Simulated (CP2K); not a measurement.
The system is GaAs.

```xyz
2
Lattice="3.9978 0.0000 0.0000 1.9989 3.4622 0.0000 1.9989 1.1541 3.2642" Properties=species:S:1:pos:R:3 pbc="T T T"
As    5.9967    3.4622    2.4481
Ga    0.0000    0.0000    0.0000
```

Base run:

```yaml
Program: CP2K 2026.2
Functional: PBE
Potentials_or_basis: GTH_POTENTIALS As GTH-PBE-q5, Ga GTH-PBE-q13; DZVP-MOLOPT-SR-GTH basis
Density_cutoff: 6123 eV
k_mesh: 8 × 8 × 8
Occupations: fermi-dirac, width 0.05 eV
Spin: no spin polarisation
```

Its results: band gap on the k mesh 0.50 eV, direct; pressure 4.2 GPa.

Problem. The run is repeated on the same cell with these changes: functional from PBE to PBEsol; k mesh from 8 × 8 × 8 to 6 × 6 × 6. What comes out?

Solution. Band gap on the k mesh 0.39 eV, direct; pressure 1.9 GPa.

Several settings changed at once, so the effect can't be laid on one alone.

Caveats: the basis of atomic orbitals isn't converged, which shifts pressures, moduli and gaps; the run breaks the cell's symmetry a little (some runs); the potentials were made for another functional, which shifts forces and pressure (some runs).

Cost: of two timed runs behind this (inputs of 2 atoms), the shorter took 22 s of wall time and the longer 25 s, on 1 to 4 threads of Arm Neoverse V1 or Intel Xeon Platinum 8488C (Sapphire Rapids). For example: PBE band structure, 25 s on one thread. The hosts were shared with other jobs, which can slow a run.
